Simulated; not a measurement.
# TaNi3 (Fmmm): a series of runs

The runs below take TaNi3 through single point, equation of state, with LDA.

Everything below comes from runs of the program. Logs are shortened: lines on timing, memory, paths and dates and some standing lists are left out, and cuts for length are marked.

### Step 1. The crystal as given

The structure is orthorhombic, space group Fmmm (No. 69). The conventional cell has a = 5.093 Å, b = 5.102 Å, c = 7.409 Å, α = 90.00°, β = 90.00°, γ = 90.00°. Ta (site symmetry mmm) is surrounded by 12 Ni at 2.55 to 2.58 Å. Ni (site symmetry 222) has 8 Ni at 2.55 to 2.58 Å and 4 Ta at 2.58 Å as nearest neighbours. Around Ni (site symmetry mmm) lie 4 Ta at 2.55 Å and 8 Ni at 2.58 Å.

The cell comes from a database or a generator and needn't be the stable form of this composition.

### Step 2. Single point, LDA, collinear spin, ferromagnetic start, 11.31 Å³/atom (volume scaled by 0.94)

Contents of input.yaml:

```yaml
crystal:
  lattice:
    - [0.0, 2.4990692958, 3.6289201695]
    - [2.4944079872, 0.0, 3.6289201695]
    - [2.4944079872, 2.4990692958, 0.0]
  atoms:
    - { symbol: Ta, position: [0.0, 0.0, 0.0] }
    - { symbol: Ni, position: [0.75, 0.75, 0.75], spin: 1.0 }
    - { symbol: Ni, position: [0.25, 0.25, 0.25], spin: 1.0 }
    - { symbol: Ni, position: [0.5, 0.5, 0.5], spin: 1.0 }
hamiltonian:
  xc: lda
  pseudopotentials: { kind: paw }
magnetization:
  spin_polarized: true
kpoints:
  mp_grid: { grid: [8, 8, 8] }
scf:
  occupations: { method: fermi_dirac, width: 0.05 }
output:
  forces: true
  stress: true
  eigenvalues: true
  write_density: true
  write_potential: true
  elf: true
  volumetric_format: npy
```

Potentials or basis: built-in PAW.

Started as:

```sh
dft run input.yaml --threads 2 --pin off --max-ram 5632MiB --backend cpu --events-out ev --progress --plain --runs-dir out
```

The program printed:

```text
Warning: RAYON_NUM_THREADS=2 ignored (pool sized by the plan → 2); use --threads N
Engine: dft, aarch64-unknown-linux-gnu
Pseudopotentials: kind: paw
Pseudopotential: Ta, paw, valence charge 13, recommended cutoff 420 eV (normal), Ta.paw
Pseudopotential: Ni, paw, valence charge 18, recommended cutoff 420 eV (normal), Ni.paw
Functional definition: SPW92
  exchange = slater_x
  correlation = pw_c
Crystal: 4 atoms, lattice volume = 45.243 Å³
Basis set: ecut = 420 eV, 869 PW (Γ)
Bands: 42, of which v1, the nominal top of the filled ones, is band 34 counted from 1 (33 counted from 0)
Symmetry: 8 space group operations
Space group: Fmmm (ITA 69), of the structure as read, at distance tolerance 3.6e-5 Å
Magnetic group: BNS 69.521 (UNI 619), of the structure as read, at distance tolerance 3.6e-5 Å
k-points: 95 of 512
Non-local potential: Ta, projectors of the file, l = 0: 3, l = 1: 2, l = 2: 2, l = 3: 1
Non-local potential: Ni, projectors of the file, l = 0: 3, l = 1: 2, l = 2: 3, l = 3: 1
PAW form: soft (Blöchl's): semilocal exchange-correlation on the pseudo side does not see the compensation charge
PAW frozen core: Ta, regenerated for the run's functional, and the local potential with it (the file was generated under x = pbe(κ = 0.804, μ = 0.2195149727645171), c = pbe(β = 0.06672455060314922))
PAW frozen core: Ni, regenerated for the run's functional, and the local potential with it (the file was generated under x = pbe(κ = 0.804, μ = 0.2195149727645171), c = pbe(β = 0.06672455060314922))
PAW one-centre angular grid: Ta, 590 points (default); XC on 64 Gauss nodes
PAW one-centre angular grid: Ni, 590 points (default); XC on 64 Gauss nodes
Initial density: superposition of atomic densities (chi_scale 0.1, normalization cell)
Starting moments: Σ|m| = 3 μB on 3 of 4 sites
Initial wavefunctions: pseudopotential atomic-orbital guess
Functional: x = slater, c = lda
SCF iter   1: F=—  HF=-27002.246730 eV  |F-HF|=—  |Δ(HF+E_count)|=         —  Δρ=1.67e-1 (↑1.67e-1 ↓5.83e-2)  dr2=4.04e0  dr2_m=4.83e0  M=0.218 μB ∫|m|=0.361 μB  β_m=0.30  ethr=3.10e-3  ⟨swp⟩=5.7  Hψ=25630  notcnv=0  defer=23
Mixer restart at iter 1: flushing history
preconditioner: auto → Kerker (q_TF=auto, 2.913 Å⁻¹)  [metal: Δε(μ)=0.004 eV  Ē_g=11.823 eV  σ=0.050 eV  W_gap=0.02  n_scr=14 (ndim 8)  ℏωp=35.3 eV  f_vac=0.000  D(μ)=2.54/eV (n_scr^D=30)]
spin=Collinear: Kerker preconditioning applied to the charge; magnetization (m = ρ↑ − ρ↓) channel mixes plain (no charge-response kernel on spin).
SCF iter   2: F=—  HF=-27000.502833 eV  |F-HF|=—  |Δ(HF+E_count)|=    1.74e0  Δρ=9.90e-2 (↑6.86e-2 ↓9.90e-2)  dr2=1.13e0  dr2_m=2.75e0  M=0.117 μB ∫|m|=0.225 μB  β_m=0.44  ethr=3.10e-3  ⟨swp⟩=2.1  Hψ=13655  notcnv=0  defer=430
SCF iter   3: F=—  HF=-27002.597547 eV  |F-HF|=—  |Δ(HF+E_count)|=    2.09e0  Δρ=6.40e-2 (↑4.05e-2 ↓6.40e-2)  dr2=8.06e-1  dr2_m=1.05e0  M=0.075 μB ∫|m|=0.145 μB  β_m=0.72  ethr=1.69e-3  ⟨swp⟩=2.9  Hψ=13021  notcnv=0  defer=429
SCF iter   4: F=—  HF=-27004.555042 eV  |F-HF|=—  |Δ(HF+E_count)|=    1.96e0  Δρ=3.16e-2 (↑2.79e-2 ↓3.16e-2)  dr2=1.37e0  dr2_m=1.88e-3  M=0.001 μB ∫|m|=0.014 μB  β_m=0.72  ethr=1.20e-3  ⟨swp⟩=3.0  Hψ=13634  notcnv=0  defer=461
SCF iter   5: F=—  HF=-27004.379460 eV  |F-HF|=—  |Δ(HF+E_count)|=   1.76e-1  Δρ=1.17e-2 (↑1.17e-2 ↓1.07e-2)  dr2=1.29e-1  dr2_m=1.02e-3  M=0.001 μB ∫|m|=0.007 μB  β_m=0.58  ethr=1.20e-3  ⟨swp⟩=2.6  Hψ=12431  notcnv=0  defer=459
SCF iter   6: F=—  HF=-27004.361778 eV  |F-HF|=—  |Δ(HF+E_count)|=   1.77e-2  Δρ=5.93e-3 (↑5.93e-3 ↓4.51e-3)  dr2=2.13e-2  dr2_m=2.95e-4  M=0.000 μB ∫|m|=0.004 μB  β_m=0.79  ethr=1.93e-4  ⟨swp⟩=2.2  Hψ=12546  notcnv=0  defer=442
SCF iter   7: F=—  HF=-27004.371793 eV  |F-HF|=—  |Δ(HF+E_count)|=   1.00e-2  Δρ=1.67e-3 (↑4.78e-4 ↓1.67e-3)  dr2=7.05e-4  dr2_m=3.09e-4  M=-0.000 μB ∫|m|=0.002 μB  β_m=0.79  ethr=3.19e-5  ⟨swp⟩=2.0  Hψ=12159  notcnv=0  defer=442
SCF iter   8: F=—  HF=-27004.372407 eV  |F-HF|=—  |Δ(HF+E_count)|=   6.14e-4  Δρ=3.69e-4 (↑3.69e-4 ↓2.62e-4)  dr2=1.39e-4  dr2_m=4.32e-6  M=0.000 μB ∫|m|=0.000 μB  β_m=0.89  ethr=1.05e-6  ⟨swp⟩=2.0  Hψ=12537  notcnv=0  defer=442
SCF iter   9: F=—  HF=-27004.372398 eV  |F-HF|=—  |Δ(HF+E_count)|=   9.15e-6  Δρ=5.14e-5 (↑3.73e-5 ↓5.14e-5)  dr2=2.04e-6  dr2_m=1.76e-7  M=0.000 μB ∫|m|=0.000 μB  β_m=0.95  ethr=2.08e-7  ⟨swp⟩=2.3  Hψ=10576  notcnv=0  defer=442
SCF iter  10: F=—  HF=-27004.372398 eV  |F-HF|=—  |Δ(HF+E_count)|=   5.99e-8  Δρ=1.62e-5 (↑1.42e-5 ↓1.62e-5)  dr2=3.28e-7  dr2_m=3.62e-9  M=0.000 μB ∫|m|=0.000 μB  β_m=0.94  ethr=3.04e-9  ⟨swp⟩=2.0  Hψ=13651  notcnv=0  defer=442
SCF iter  11: F=—  HF=-27004.372398 eV  |F-HF|=—  |Δ(HF+E_count)|=   6.86e-9  Δρ=1.21e-5 (↑1.20e-5 ↓1.21e-5)  dr2=2.15e-7  dr2_m=4.79e-11  M=0.000 μB ∫|m|=0.000 μB  β_m=0.92  ethr=4.89e-10  ⟨swp⟩=2.3  Hψ=11945  notcnv=0  defer=442
SCF iter  12: F=—  HF=-27004.372398 eV  |F-HF|=—  |Δ(HF+E_count)|=   2.25e-8  Δρ=3.70e-6 (↑3.68e-6 ↓3.70e-6)  dr2=1.76e-8  dr2_m=2.31e-12  M=-0.000 μB ∫|m|=0.000 μB  β_m=0.80  ethr=3.21e-10  ⟨swp⟩=2.1  Hψ=9691  notcnv=0  defer=442
SCF iter  13: F=-27004.372398 eV  HF=-27004.372398 eV  |F-HF|=2.54e-8  |Δ(HF+E_count)|=   1.13e-9  Δρ=4.69e-6 (↑4.56e-6 ↓4.69e-6)  dr2=2.77e-8  dr2_m=2.58e-12  M=-0.000 μB ∫|m|=0.000 μB  ethr=2.62e-11  ⟨swp⟩=11.5  Hψ=50628  notcnv=0
SCF 1 converged in 13 iterations: F = -27004.372398 eV  dr2 = 2.77e-8
WARN: the starting moments were not kept: the SCF closed with an absolute magnetisation of 9.6e-7 μB, where they sum to 3 μB in size (3 sites). That is at most 0.1 of that sum. Measured as dr2_m measures the in/out step, that magnetisation stands 6.6e-13 eV from none, at or under the dr2_threshold of 1.0e-7 eV: it is no larger than a step whose dr2_m would equal this threshold. The system may hold no moment; this SCF shows only that its start led to no more than that. To try another start: raise the starting moments (crystal.atoms[].spin, magnetization.per_species, magnetization.initial_magnetization, or on a non-collinear deck that types none of these the spinor_matrix: blocks that start its atoms; where the total moment is fixed, keep their sum and leave initial_magnetization as it is; typed ones take the place of any that the run laid by itself, positive ones on a crystal's lanthanoids without a Hubbard term where scf.initial_density.shell_occupations: [] is typed) or, if the notice of its spin-set hold's release reads "site moments contracting" or "site moments show no strong build", lengthen the hold (scf.mixing.spin_hold: { on: { confirm: 4 } }). Each may lead to a state that holds a moment. A second SCF, from the converged charge density, with the starting moments and any scf.initial_density.shell_occupations laid on it anew, would have followed, and was not run: the deck does not ask for one (magnetization.retry_lost_moments is false, the default). To let it run, set magnetization.retry_lost_moments: true and run the deck again, where that key's refused combinations let it; where memory then withholds it, that run's warning says so.
SCF converged after 13 iterations
Magnetization: -0.0000 μB (33.5000 up, 33.5000 down)
Absolute magnetization: 0.0000 μB (∫|ρ↑−ρ↓|, with the PAW one-centre terms)
Spin contamination: 0.0000 ħ² per cell (⟨S²⟩ above its minimum at these occupations)
Per-site moments (μB) at R_I (Å): [(-1.4066724302910768e-7, 1.02894329472), (1.0733218012663966e-7, 1.02894329472), (1.0733218009066329e-7, 1.02894329472), (-4.143347978291481e-7, 1.02894329472)]
Free energy (F): -27004.372398 eV
Harris-Foulkes:  -27004.372398 eV  (|F-HF|=2.54e-8)
Internal energy: -27004.360965 eV  (E = F + TS)
E sigma→0 (E₀):  -27004.366681 eV
Entropy (-TS):   -0.011433 eV (-2.858 meV/atom)
Fermi energy:    20.865441 eV
--- Per-component energies (eV) ---
  E_band       = -801.946876
  E_kinetic    = 1228.077516
  E_local      = -11010.333135  (includes V_loc(G=0)·N_el)
  E_nonlocal   = 1932.491624
  E_hartree    = 4639.681225
  E_xc         = -476.411979
  E_vxc        = -540.156823  (∫ρ·V_xc dr)
  E_paw        = -12836.418773  (= ΣΔE_a)
  E_vpaw       = -1691.399783  (= ΣTr[D̂ρ^β])
  E_aug_tail   = 0.001370  (compensation charges beyond the density's cutoff)
  E_ewald      = -10483.010076
  E_core_change = 1.561264  (= ΣΔE_core)
  E_smearing   = -0.011433  (= −TS)
  E_closure    = -0.000000  (closes the sum)
  Σ components = -27004.372398   (vs F -27004.372398, Δ=0.00e0)
--- Forces (eV/Å), atoms counted from 1 ---
  atom   1  Ta     0.00000000     0.00000000    -0.00000000
  atom   2  Ni     0.00000000     0.00000000     0.00000000
  atom   3  Ni    -0.00000000    -0.00000000     0.00000000
  atom   4  Ni     0.00000000    -0.00000000     0.00000000
  max |Σ_I F_I| component: 1.14e-28 eV/Å
--- Stress (GPa, compression-positive) ---
        6.344910      -0.000000       0.000000
       -0.000000       5.828225       0.000000
        0.000000       0.000000       6.270104
  P = ⅓ Tr σ = 6.1477 GPa (61.477 kbar)
--- Band table (eV; the first three rows and the last of 190) ---
  k-point 0 ↑: bands = ["-81.7881", "-81.7567", "-81.7413", "-47.0024", "-42.7253", "-42.7198", "-42.6701", "-42.6304", "-42.6089", "-42.6083", "-42.5014", "-42.4995", "-42.3953", "-13.5702", "-13.5659", "-13.5639", "11.2394", "15.4392", "16.0472", "16.2703", "17.1076", "17.7620", "17.7760", "17.9557", "17.9638", "18.3894", "18.7233", "18.7391", "19.2478", "19.5142", "19.9111", "20.5511", "22.1026", "22.1140", "22.3157", "22.3174", "23.1391", "25.0014", "29.0993", "29.1113", "29.8986", "31.5820"]
  k-point 1 ↑: bands = ["-81.7872", "-81.7566", "-81.7422", "-47.0026", "-42.7266", "-42.7210", "-42.6674", "-42.6289", "-42.6052", "-42.6041", "-42.5057", "-42.5038", "-42.3960", "-13.5833", "-13.5709", "-13.5653", "11.5386", "15.5960", "16.1590", "16.3894", "17.1395", "17.4206", "17.5375", "18.0956", "18.2206", "18.4255", "18.6897", "18.8023", "19.3333", "19.5137", "19.8576", "20.4280", "21.0293", "21.9044", "22.2282", "22.4143", "24.2072", "24.2888", "28.1585", "29.6075", "29.8910", "30.6261"]
  k-point 2 ↑: bands = ["-81.7851", "-81.7562", "-81.7446", "-47.0033", "-42.7299", "-42.7230", "-42.6595", "-42.6268", "-42.5953", "-42.5917", "-42.5186", "-42.5155", "-42.3974", "-13.6271", "-13.5724", "-13.5666", "12.3849", "16.0061", "16.3754", "16.7330", "17.1066", "17.1859", "17.3808", "18.0949", "18.2162", "18.5028", "18.7858", "18.8994", "19.3305", "19.4902", "19.5317", "19.9250", "20.1829", "21.3495", "22.3776", "22.4866", "23.3490", "24.7049", "26.6015", "28.8038", "30.5954", "31.4603"]
  k-point 94 ↓: bands = ["-81.7806", "-81.7641", "-81.7414", "-47.0066", "-42.7345", "-42.7294", "-42.6474", "-42.6287", "-42.5966", "-42.5965", "-42.5040", "-42.5020", "-42.4128", "-13.5998", "-13.5636", "-13.5616", "13.7999", "14.7238", "14.9626", "16.0292", "16.3061", "16.3089", "17.1460", "17.4555", "18.6972", "19.2855", "19.2877", "19.2949", "19.8541", "19.8584", "20.0015", "20.0521", "20.5501", "22.7299", "23.6383", "23.7083", "23.7163", "24.1268", "24.1328", "24.7991", "32.2214", "32.5530"]
```

Run time: 19 s. Hardware: 2 threads of Arm Neoverse V2, shared host; peak memory 0.58 GiB.

What came out:

```
Free energy            : -27004.3724 eV
Pressure               : 6.1 GPa
Band gap on the k mesh : none (metal or under the smearing width)
Net moment             : 0.00 μB per cell
Absolute moment        : 0.00 μB per cell
```

Caveat: the PAW data sets come from PBE, with cores solved anew for the run's functional, which leaves a small shift of forces and pressure; the starting moments weren't kept.

### Step 3. Single point, LDA, collinear spin, ferromagnetic start, 11.55 Å³/atom (volume scaled by 0.96)

input.yaml: that of step 2 with these lines changed.

```diff
@@ -2,5 +2,5 @@
   lattice:
-    - [0.0, 2.4990692958, 3.6289201695]
-    - [2.4944079872, 0.0, 3.6289201695]
-    - [2.4944079872, 2.4990692958, 0.0]
+    - [0.0, 2.5166689552, 3.6544767874]
+    - [2.5119748194, 0.0, 3.6544767874]
+    - [2.5119748194, 2.5166689552, 0.0]
   atoms:
@@ -23,5 +23 @@
   eigenvalues: true
-  write_density: true
-  write_potential: true
-  elf: true
-  volumetric_format: npy
```

Potentials or basis: built-in PAW.

Started as:

```sh
dft run input.yaml --threads 2 --pin off --max-ram 5632MiB --backend cpu --events-out ev --progress --plain --runs-dir out
```

Run time: 16 s. Hardware: 2 threads of Arm Neoverse V2, shared host; peak memory 0.58 GiB.

It converged, with:

- Free energy: -27004.3913 eV
- Pressure: 0.3 GPa
- Band gap on the k mesh: none (metal or under the smearing width)
- Net moment: 0.00 μB per cell
- Absolute moment: 0.00 μB per cell

Caveat: the PAW data sets come from PBE, with cores solved anew for the run's functional, which leaves a small shift of forces and pressure; the starting moments weren't kept.

### Step 4. Single point, LDA, collinear spin, ferromagnetic start, 11.79 Å³/atom (volume scaled by 0.98)

input.yaml: that of step 3 with these lines changed.

```diff
@@ -2,5 +2,5 @@
   lattice:
-    - [0.0, 2.5166689552, 3.6544767874]
-    - [2.5119748194, 0.0, 3.6544767874]
-    - [2.5119748194, 2.5166689552, 0.0]
+    - [0.0, 2.5340258413, 3.679680872]
+    - [2.5292993311, 0.0, 3.679680872]
+    - [2.5292993311, 2.5340258413, 0.0]
   atoms:
```

Started as:

```sh
dft run input.yaml --threads 2 --pin off --max-ram 5632MiB --backend cpu --events-out ev --progress --plain --runs-dir out
```

It took 16 s on 2 threads of Arm Neoverse V2, shared host; peak memory 0.58 GiB.

Results (log left out):

```yaml
Free_energy: -27004.3769 eV
Pressure: -5.0 GPa
Band_gap_on_the_k_mesh: none (metal or under the smearing width)
Net_moment: 0.00 μB per cell
Absolute_moment: 0.00 μB per cell
```

Caveat: the PAW data sets come from PBE, with cores solved anew for the run's functional, which leaves a small shift of forces and pressure; the starting moments weren't kept.

### Step 5. Single point, LDA, collinear spin, ferromagnetic start, 12.03 Å³/atom

input.yaml: that of step 4 with these lines changed.

```diff
@@ -2,5 +2,5 @@
   lattice:
-    - [0.0, 2.5340258413, 3.679680872]
-    - [2.5292993311, 0.0, 3.679680872]
-    - [2.5292993311, 2.5340258413, 0.0]
+    - [0.0, 2.5511481569, 3.7045443348]
+    - [2.5463897099, 0.0, 3.7045443348]
+    - [2.5463897099, 2.5511481569, 0.0]
   atoms:
```

Started as:

```sh
dft run input.yaml --threads 2 --pin off --max-ram 5632MiB --backend cpu --events-out ev --progress --plain --runs-dir out
```

Wall time 16 s (2 threads of Arm Neoverse V2, shared host); peak memory 0.59 GiB.

Results (log left out):

```yaml
Free_energy: -27004.3327 eV
Pressure: -9.6 GPa
Band_gap_on_the_k_mesh: none (metal or under the smearing width)
Net_moment: 0.00 μB per cell
Absolute_moment: 0.00 μB per cell
```

Caveat: the PAW data sets come from PBE, with cores solved anew for the run's functional, which leaves a small shift of forces and pressure; the starting moments weren't kept.

### Step 6. Single point, LDA, collinear spin, ferromagnetic start, 12.27 Å³/atom (volume scaled by 1.02)

input.yaml: that of step 5 with these lines changed.

```diff
@@ -2,5 +2,5 @@
   lattice:
-    - [0.0, 2.5511481569, 3.7045443348]
-    - [2.5463897099, 0.0, 3.7045443348]
-    - [2.5463897099, 2.5511481569, 0.0]
+    - [0.0, 2.5680436702, 3.729078456]
+    - [2.5632537094, 0.0, 3.729078456]
+    - [2.5632537094, 2.5680436702, 0.0]
   atoms:
```

Potentials or basis: built-in PAW.

Started as:

```sh
dft run input.yaml --threads 2 --pin off --max-ram 5632MiB --backend cpu --events-out ev --progress --plain --runs-dir out
```

Wall time 16 s (2 threads of Arm Neoverse V2, shared host); peak memory 0.59 GiB.

The run converged. Its results:

```
Free energy            : -27004.2620 eV
Pressure               : -13.8 GPa
Band gap on the k mesh : none (metal or under the smearing width)
Net moment             : 0.00 μB per cell
Absolute moment        : 0.00 μB per cell
```

Caveat: the PAW data sets come from PBE, with cores solved anew for the run's functional, which leaves a small shift of forces and pressure; the starting moments weren't kept.

### Step 7. Single point, LDA, collinear spin, ferromagnetic start, 12.51 Å³/atom (volume scaled by 1.04)

input.yaml: that of step 6 with these lines changed.

```diff
@@ -2,5 +2,5 @@
   lattice:
-    - [0.0, 2.5680436702, 3.729078456]
-    - [2.5632537094, 0.0, 3.729078456]
-    - [2.5632537094, 2.5680436702, 0.0]
+    - [0.0, 2.5847197457, 3.7532939297]
+    - [2.5798986804, 0.0, 3.7532939297]
+    - [2.5798986804, 2.5847197457, 0.0]
   atoms:
```

Started as:

```sh
dft run input.yaml --threads 2 --pin off --max-ram 5632MiB --backend cpu --events-out ev --progress --plain --runs-dir out
```

Wall time 17 s (2 threads of Arm Neoverse V2, shared host); peak memory 0.6 GiB.

The run converged. Its results:

```yaml
Free_energy: -27004.1677 eV
Pressure: -17.5 GPa
Band_gap_on_the_k_mesh: none (metal or under the smearing width)
Net_moment: 0.00 μB per cell
Absolute_moment: 0.00 μB per cell
```

Caveat: the PAW data sets come from PBE, with cores solved anew for the run's functional, which leaves a small shift of forces and pressure; the starting moments weren't kept.

### Step 8. Single point, LDA, collinear spin, ferromagnetic start, 12.75 Å³/atom (volume scaled by 1.06)

input.yaml: that of step 7 with these lines changed.

```diff
@@ -2,5 +2,5 @@
   lattice:
-    - [0.0, 2.5847197457, 3.7532939297]
-    - [2.5798986804, 0.0, 3.7532939297]
-    - [2.5798986804, 2.5847197457, 0.0]
+    - [0.0, 2.6011833727, 3.777200905]
+    - [2.5963315991, 0.0, 3.777200905]
+    - [2.5963315991, 2.6011833727, 0.0]
   atoms:
@@ -23 +23,5 @@
   eigenvalues: true
+  write_density: true
+  write_potential: true
+  elf: true
+  volumetric_format: npy
```

Started as:

```sh
dft run input.yaml --threads 2 --pin off --max-ram 5632MiB --backend cpu --events-out ev --progress --plain --runs-dir out
```

Wall time 21 s (2 threads of Arm Neoverse V2, shared host); peak memory 0.6 GiB.

The run converged. Its results:

```
Free energy            : -27004.0524 eV
Pressure               : -20.8 GPa
Band gap on the k mesh : none (metal or under the smearing width)
Net moment             : 0.00 μB per cell
Absolute moment        : 0.00 μB per cell
```

Caveat: the PAW data sets come from PBE, with cores solved anew for the run's functional, which leaves a small shift of forces and pressure; the starting moments weren't kept.

### Step 9. Equation of state, LDA, collinear spin, ferromagnetic start

Potentials or basis: built-in PAW.

This step only gathers the single runs of the series.

Results:

```yaml
Equilibrium_volume: 11.56 Å³/atom
Bulk_modulus_at_fixed_shape_and_positions: 265 GPa
Pressure_derivative_of_the_bulk_modulus: 4.6
```

Energy against volume, from the lowest point:
| volume (Å³/atom) | energy (meV/atom) |
| --- | --- |
| 11.311 | 4.74 |
| 11.551 | 0.00 |
| 11.792 | 3.61 |
| 12.033 | 14.66 |
| 12.273 | 32.33 |
| 12.514 | 55.91 |
| 12.755 | 84.75 |

Caveat: the cell was scaled at fixed shape and fractional positions, which overstates the stiffness of a crystal with free parameters, most of all of layers and chains.
